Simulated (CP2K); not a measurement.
# BeNi (Pm-3m) in CP2K: reference runs

How does BeNi come out in PBEsol? The cell is run as given and disturbed.

Program: CP2K 2026.2. These are calculated values, not measurements. Logs are shortened: lines on timing, memory, paths and dates and some standing lists are left out, and cuts for length are marked.

### 1 Starting point

Symmetry: Pm-3m, No. 221, cubic system. The conventional cell has a = 2.587 Å, b = 2.587 Å, c = 2.587 Å, α = 90.00°, β = 90.00°, γ = 90.00°. Around Ni (site symmetry m-3m) lie 8 Be at 2.24 Å. Around Be (site symmetry m-3m) lie 8 Ni at 2.24 Å.

The cell comes from a database or a generator and needn't be the stable form of this composition.

### 2 Single point, PBEsol, collinear spin, ferromagnetic start

Contents of beni_scf.inp:

```
&GLOBAL
  PROJECT beni_scf
  RUN_TYPE ENERGY_FORCE
  PRINT_LEVEL LOW
&END GLOBAL
&FORCE_EVAL
  METHOD QS
  STRESS_TENSOR ANALYTICAL
  &DFT
    BASIS_SET_FILE_NAME BASIS_MOLOPT_UCL
    BASIS_SET_FILE_NAME BASIS_MOLOPT_UZH
    POTENTIAL_FILE_NAME GTH_POTENTIALS
    UKS T
    MULTIPLICITY 3
    &MGRID
      CUTOFF 850
      REL_CUTOFF 60
      NGRIDS 5
    &END MGRID
    &QS
      METHOD GPW
      EPS_DEFAULT 1.0E-10
    &END QS
    &KPOINTS
      SCHEME MONKHORST-PACK 10 10 10
      GAMMA_CENTERED T
      SYMMETRY T
      SYMMETRY_BACKEND SPGLIB
    &END KPOINTS
    &SCF
      SCF_GUESS ATOMIC
      EPS_SCF 1.0E-6
      MAX_SCF 150
      ADDED_MOS 13 15
      CHOLESKY OFF
      EPS_EIGVAL 1.0E-7
      &DIAGONALIZATION ON
        ALGORITHM STANDARD
      &END DIAGONALIZATION
      &MIXING ON
        METHOD PULAY_MIXING
        ALPHA 0.4
        BETA 1.5
        NBUFFER 6
      &END MIXING
      &SMEAR ON
        METHOD FERMI_DIRAC
        ELECTRONIC_TEMPERATURE [K] 580.226
      &END SMEAR
    &END SCF
    &XC
      &XC_FUNCTIONAL
        &PBE
          PARAMETRIZATION PBESOL
        &END PBE
      &END XC_FUNCTIONAL
    &END XC
    &PRINT
      &KPOINTS ON
      &END KPOINTS
      &MULLIKEN ON
      &END MULLIKEN
      &MO ON
        ENERGIES T
        OCCUPATION_NUMBERS T
        &EACH
          QS_SCF 0
        &END EACH
        ADD_LAST NUMERIC
      &END MO
      &LOWDIN ON
      &END LOWDIN
      &HIRSHFELD ON
        SHAPE_FUNCTION DENSITY
      &END HIRSHFELD
      &E_DENSITY_CUBE ON
        STRIDE 2
      &END E_DENSITY_CUBE
      &V_HARTREE_CUBE ON
        STRIDE 2
      &END V_HARTREE_CUBE
      &ELF_CUBE ON
        STRIDE 2
      &END ELF_CUBE
    &END PRINT
  &END DFT
  &SUBSYS
    &CELL
      ABC 2.5869995900 2.5869995900 2.5869995900
      ALPHA_BETA_GAMMA 90.0000000000 90.0000000000 90.0000000000
      PERIODIC XYZ
    &END CELL
    &COORD
      Ni  1.2934997950 1.2934997950 1.2934997950
      Be  0.0000000000 0.0000000000 0.0000000000
    &END COORD
    &KIND Ni
      BASIS_SET TZVP-MOLOPT-SR-GTH-q18
      POTENTIAL GTH-PBE-q18
      MAGNETIZATION 1.0
    &END KIND
    &KIND Be
      BASIS_SET TZVP-MOLOPT-PBE-GTH-q4
      POTENTIAL GTH-PBE-q4
      POTENTIAL_FILE_NAME POTENTIAL_UZH
    &END KIND
    &PRINT
      &ATOMIC_COORDINATES ON
      &END ATOMIC_COORDINATES
      &CELL ON
      &END CELL
    &END PRINT
  &END SUBSYS
  &PRINT
    &FORCES ON
    &END FORCES
    &STRESS_TENSOR ON
    &END STRESS_TENSOR
  &END PRINT
&END FORCE_EVAL
```

Potentials or basis: GTH_POTENTIALS Ni GTH-PBE-q18; POTENTIAL_UZH Be GTH-PBE-q4; TZVP-MOLOPT-SR-GTH, TZVP-MOLOPT-PBE-GTH basis.

Started as:

```sh
OMP_NUM_THREADS=1 cp2k.psmp -i beni_scf.inp -o beni_scf.out
```

beni_scf.out:

```text

 CP2K| version string:                                       CP2K version 2026.2
 CP2K| Input file name                                              beni_scf.inp

 GLOBAL| Force Environment number                                              1
 GLOBAL| Basis set file name                                    BASIS_MOLOPT_UCL
 GLOBAL| Potential file name                                      GTH_POTENTIALS
 GLOBAL| MM Potential file name                                     MM_POTENTIAL
 GLOBAL| Coordinate file name                                      __STD_INPUT__
 GLOBAL| Method name                                                        CP2K
 GLOBAL| Project name                                                   beni_scf
 GLOBAL| Run type                                                   ENERGY_FORCE
 GLOBAL| FFT library                                                       FFTW3
 GLOBAL| Diagonalization library                                       ScaLAPACK
 GLOBAL| Cholesky decomposition library                                ScaLAPACK
 GLOBAL| DGEMM library                                                      BLAS
 GLOBAL| Direct generalized diagonalization requested                          F
 GLOBAL| Matrix multiplication library                                 ScaLAPACK
 GLOBAL| Global print level                                                  LOW
 GLOBAL| Total number of message passing processes                             1
 GLOBAL| Number of threads for this process                                    1
 GLOBAL| CPU model name                          Intel(R) Xeon(R) Platinum 8488C

 CELL| Volume [angstrom^3]:                                            17.313668
 CELL| Vector a [angstrom]:       2.587     0.000     0.000   |a| =     2.587000
 CELL| Vector b [angstrom]:       0.000     2.587     0.000   |b| =     2.587000
 CELL| Vector c [angstrom]:       0.000     0.000     2.587   |c| =     2.587000
 CELL| Angle (b,c), alpha [degree]:                                    90.000000
 CELL| Angle (a,c), beta  [degree]:                                    90.000000
 CELL| Angle (a,b), gamma [degree]:                                    90.000000
 CELL| Numerically orthorhombic:                                             YES
 CELL| Periodicity                                                           XYZ

 CELL_REF| Volume [angstrom^3]:                                        17.313668
 CELL_REF| Vector a [angstrom     2.587     0.000     0.000   |a| =     2.587000
 CELL_REF| Vector b [angstrom     0.000     2.587     0.000   |b| =     2.587000
 CELL_REF| Vector c [angstrom     0.000     0.000     2.587   |c| =     2.587000
 CELL_REF| Angle (b,c), alpha [degree]:                                90.000000
 CELL_REF| Angle (a,c), beta  [degree]:                                90.000000
 CELL_REF| Angle (a,b), gamma [degree]:                                90.000000
 CELL_REF| Numerically orthorhombic:                                         YES
 CELL_REF| Periodicity                                                       XYZ

[... 8 lines left out ...]
 TOTAL NUMBERS AND MAXIMUM NUMBERS

  Total number of            - Atomic kinds:                                   2
                             - Atoms:                                          2
                             - Shell sets:                                     2
                             - Shells:                                        16
                             - Primitive Cartesian functions:                 12
                             - Cartesian basis functions:                     48
                             - Spherical basis functions:                     42
[... 456 lines left out ...]
 MO|
 MO|  Index      Eigenvalue [a.u.]        Eigenvalue [eV]             Occupation
 MO|      1              -3.470115             -94.426628               1.000000
 MO|      2              -3.206652             -87.257433               1.000000
 MO|      3              -1.879284             -51.137906               1.000000
 MO|      4              -1.878980             -51.129635               1.000000
 MO|      5              -1.878966             -51.129262               1.000000
 MO|      6               0.248761               6.769144               1.000000
[... 110 lines left out ...]
 MO|     24               2.236007              60.844851               0.000000
 MO|     25               2.323989              63.238959               0.000000
 MO| Sum:                                                              11.000000
 MO| E(Fermi):            0.426189 a.u.         11.597198 eV

 [... the levels of further k-points ...]

  Integrated spin density:                                         -0.0000006058
  Integrated absolute spin density:                                 0.0000011001

 The sum of alpha and beta density is written in Cube    file format to the file:

 beni_scf-ELECTRON_DENSITY-1_0.cube

 The spin density is written in Cube    file format to the file:

 beni_scf-SPIN_DENSITY-1_0.cube

 !-----------------------------------------------------------------------------!
                     Mulliken Population Analysis

 #  Atom  Element  Kind  Atomic population (alpha,beta) Net charge  Spin moment
       1     Ni       1         9.460495     9.460496    -0.920991    -0.000001
       2     Be       2         1.539504     1.539504     0.920991     0.000000
 # Total charge and spin       11.000000    11.000000     0.000000    -0.000001

 !-----------------------------------------------------------------------------!

 !-----------------------------------------------------------------------------!
                           Hirshfeld Charges

  #Atom  Element  Kind  Ref Charge     Population       Spin moment  Net charge
      1       Ni     1      18.000    9.010   9.010           -0.000     -0.020
      2       Be     2       4.000    1.990   1.990            0.000      0.020

  Total Charge                                                           -0.000
 !-----------------------------------------------------------------------------!

 LOWDIN POPULATION ANALYSIS

 #  Atom  Element  Kind  Atomic population (alpha,beta) Net charge  Spin moment
       1     Ni       1         9.350371     9.350371    -0.700742    -0.000001
       2     Be       2         1.649629     1.649629     0.700742     0.000000
 # Total charge and spin       11.000000    11.000000     0.000000    -0.000001

               ----- ELF is computed on the real space grid -----

 ELF is written in Cube    file format to the file:

 beni_scf-ELF_S1-1_0.cube

 ELF is written in Cube    file format to the file:

 beni_scf-ELF_S2-1_0.cube

 ENERGY| Total FORCE_EVAL ( QS ) energy [hartree]           -183.719619129903379

 FORCES| Atomic forces [hartree/bohr]
 FORCES|   Atom     x               y               z               |f|
 FORCES|      1 -2.50868607E-13 -2.90623085E-13 -3.74830552E-13   5.36558271E-13
 FORCES|      2  9.86609422E-11  9.86966727E-11  9.87625554E-11   1.70965076E-10
 FORCES| Sum     9.84100736E-11  9.84060496E-11  9.83877248E-11
 FORCES| Total atomic force                                       1.70436022E-10

 STRESS| Analytical stress tensor [bar]
 STRESS|                        x                   y                   z
 STRESS|      x        7.29483866338E+03   1.36643244933E-04   1.37781073415E-04
 STRESS|      y        1.36643244933E-04   7.29483866313E+03   1.37770584234E-04
 STRESS|      z        1.37781073415E-04   1.37770584234E-04   7.29483866345E+03
 STRESS| 1/3 Trace                                             7.29483866332E+03
 STRESS| Determinant                                           3.88192440370E+11

 STRESS| Eigenvectors and eigenvalues of the analytical stress tensor [bar]
 STRESS|                        1                   2                   3
 STRESS| Eigenvalues   7.29483852523E+03   7.29483852661E+03   7.29483893811E+03
 STRESS|      x          -0.374745756186     -0.725701911388      0.576994240897
 STRESS|      y          -0.442581285054      0.686883683039      0.576465620913
 STRESS|      z           0.814670132226      0.039338807581      0.578588829720
```

Run time: 2.2 min. Hardware: 1 thread of Intel Xeon Platinum 8488C (Sapphire Rapids), shared host; peak memory 0.41 GiB.

Results:

```yaml
Free_energy: -4999.2651 eV
Pressure: 0.7 GPa
Net_moment: 0.00 μB per cell
Absolute_moment: 0.00 μB per cell
Mulliken_charges: Ni -0.92; Be +0.92 e
Hirshfeld_charges: Ni -0.02; Be +0.02 e
```

Caveat: Mulliken charges move with the basis; the potentials were made for another functional, which shifts forces and pressure; the basis of atomic orbitals isn't converged, which shifts pressures, moduli and gaps.

### 3 Single point, PBEsol, collinear spin, ferromagnetic start (atoms moved at random, drawn with an rms of 0.05 Å)

beni_scf.inp, as its differences from that of step 2:

```diff
@@ -75,11 +75,2 @@
       &END HIRSHFELD
-      &E_DENSITY_CUBE ON
-        STRIDE 2
-      &END E_DENSITY_CUBE
-      &V_HARTREE_CUBE ON
-        STRIDE 2
-      &END V_HARTREE_CUBE
-      &ELF_CUBE ON
-        STRIDE 2
-      &END ELF_CUBE
     &END PRINT
@@ -88,4 +79,5 @@
     &CELL
-      ABC 2.5869995900 2.5869995900 2.5869995900
-      ALPHA_BETA_GAMMA 90.0000000000 90.0000000000 90.0000000000
+      A 2.5869995900 0.0000000000 0.0000000000
+      B 0.0000000000 2.5869995900 0.0000000000
+      C 0.0000000000 0.0000000000 2.5869995900
       PERIODIC XYZ
@@ -93,4 +85,5 @@
     &COORD
-      Ni  1.2934997950 1.2934997950 1.2934997950
-      Be  0.0000000000 0.0000000000 0.0000000000
+      SCALED
+      Ni  0.5029940000 0.5102510000 0.5109360000
+      Be  0.0181380000 0.0133410000 -0.0199080000
     &END COORD
```

Potentials or basis: GTH_POTENTIALS Ni GTH-PBE-q18; POTENTIAL_UZH Be GTH-PBE-q4; TZVP-MOLOPT-SR-GTH, TZVP-MOLOPT-PBE-GTH basis.

Started as:

```sh
OMP_NUM_THREADS=1 cp2k.psmp -i beni_scf.inp -o beni_scf.out
```

Wall time 3.1 min (1 thread of Intel Xeon Platinum 8488C (Sapphire Rapids), shared host); peak memory 0.57 GiB.

It converged, with:

| Item | Value |
| --- | --- |
| Free energy | -4999.2339 eV |
| Pressure | 1.3 GPa |
| Largest force | 0.659 eV/Å |
| Net moment | 0.00 μB per cell |
| Absolute moment | 0.00 μB per cell |
| Mulliken charges | Ni -0.92; Be +0.92 e |
| Hirshfeld charges | Ni -0.02; Be +0.02 e |

Forces in eV/Å, atoms in the order of the input:
```
Ni   0.266  0.050 -0.591
Be  -0.292 -0.059  0.588
```

Stress tensor (GPa, compression positive):
```
 1.52  0.06 -0.61
 0.06  1.65 -0.12
-0.61 -0.12  0.89
```

Caveat: Mulliken charges move with the basis; the potentials were made for another functional, which shifts forces and pressure; the basis of atomic orbitals isn't converged, which shifts pressures, moduli and gaps.
